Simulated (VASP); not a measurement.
Wanted: the native input for a VASP 6.6.1 run.

```yaml
Task: relaxation of the atoms
Functional: LAK
Potentials_or_basis: VASP PAW PBE potentials, release 64 (Cr_pv)
Cutoff: 520 eV
k_mesh: 12 × 12 × 12
Occupations: gaussian, width 0.01 eV
Spin: no spin polarisation
Further_INCAR_settings: ALGO = Normal; EDIFF = 1e-07; IBRION = 2; EDIFFG = -0.005; NSW = 40
```

The structure of Cr lies in POSCAR:

```
Cr
1.0
   -1.5147440000      1.5130930000      1.4935950000
    1.4722900000     -1.4926380000      1.4306860000
    1.5102230000      1.4881160000     -1.4731400000
Cr
1
Direct
    0.0021880000      0.0087280000      0.0053110000
```

The cell isn't the ideal one: cell strained at random at fixed volume.

One way to write it, as run:

INCAR

```
ALGO = Normal
EDIFF = 1E-7
EDIFFG = -0.005
ENCUT = 520
IBRION = 2
ISIF = 2
ISMEAR = 0
LASPH = True
LCHARG = False
LMIXTAU = True
LREAL = False
LWAVE = False
METAGGA = LAK
NELM = 150
NSW = 40
PREC = Accurate
SIGMA = 0.01
```

KPOINTS

```
k-points
0
Gamma
  12 12 12
```

Potentials or basis: VASP PAW PBE potentials, release 64 (Cr_pv).

Run with:

```console
$ cat potpaw_PBE.64/Cr_pv/POTCAR > POTCAR
$ mpirun -np 1 vasp_std > vasp.out
```

It gave:

The pressure after relaxing is -21.9 GPa and the band gap on the k mesh is none (metal or under the smearing width).

Caveat: the relaxation stopped at its first step, so nothing moved; the PAW data sets were made with another functional, which shifts forces and pressure a little; the run has no spin polarisation.

Run time: 12 min on 1 thread of Intel(R) Xeon(R) Platinum 8375C CPU @ 2.90GHz (Ice Lake) (shared host), peak memory 0.24 GiB.
